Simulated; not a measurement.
Runs of the program on CrBrO. It takes space group Pmmn (No. 59, orthorhombic). The conventional cell has a = 3.232 Å, b = 3.863 Å, c = 8.360 Å, α = 90.00°, β = 90.00°, γ = 90.00°. Around Br (site symmetry mm2) lie 2 Cr at 2.44 Å. Cr (site symmetry mm2) is surrounded by 4 O at 1.98 to 2.01 Å. O (site symmetry mm2) has 4 Cr at 1.98 to 2.01 Å as nearest neighbours.

```tsv
task	level	cell	cutoff (eV)	points for each segment of the path	gap on the mesh (eV)	pressure (GPa)	moment (μB)	largest force (eV/Å)
band structure	r2SCAN	as given	500	14	1.15	3.9	6.00	(c)
band structure	PBEsol	as given	420	14	0.18	1.0	6.00	(b)
band structure	LDA	as given	420	14	none	-2.8	6.00	0.89
band structure	PBE	as given	420	14	(a)	5.6	6.00	1.26
relaxation of cell and atoms	PBEsol	relaxed	420	-	0.42	0.0	6.00	-
```

Alike in all rows: potentials or basis built-in PAW; spin collinear, ferromagnetic start; k mesh 8 × 7 × 4; smearing fermi-dirac 0.05 eV.

**Question.** Estimate the missing entries.

**Answer.** (a) 0.34; (b) 1.08; (c) 1.33.

Caveats: only a ferromagnetic start was run, and an antiferromagnetic order may lie lower in energy; the PAW data sets come from PBE, with cores solved anew for the run's functional, which leaves a small shift of forces and pressure (some runs); forces of over 1 eV/Å show positions far from the minimum, so gaps and moduli don't describe the material at rest (some runs); this functional lacks dispersion, which binds the layers, so the pressure and a relaxed spacing across them are unreliable (some runs); the magnetic or orbital state may not be the lowest (some runs); semilocal functionals often make such compounds metallic where correlation or magnetic order opens a gap, which also shifts bond lengths (some runs); odd divisions of the mesh miss points on the zone boundary, where band edges often lie, so the gap on the mesh can be too wide (some runs).

A k mesh can miss the band edges, and the runs leave out spin-orbit coupling on Br.

A gap of «none» marks a metal or a gap under the smearing width.

Wall time of the runs with 6 atoms in the input: PBEsol band structure, 1.7 min; PBE band structure, 1.7 min; LDA band structure, 2.1 min; r2SCAN band structure, 3.9 min; PBEsol cell relaxation, 5.2 min. They ran on 2 threads of Intel Xeon at 2.5 GHz (Skylake/Cascade Lake). Launch command: `dft run input.yaml --threads 2 --pin off --max-ram 5632MiB --backend cpu --events-out ev --progress --plain --runs-dir out`. This isn't a like-for-like benchmark. The hosts were shared with other jobs. The program was a development build.
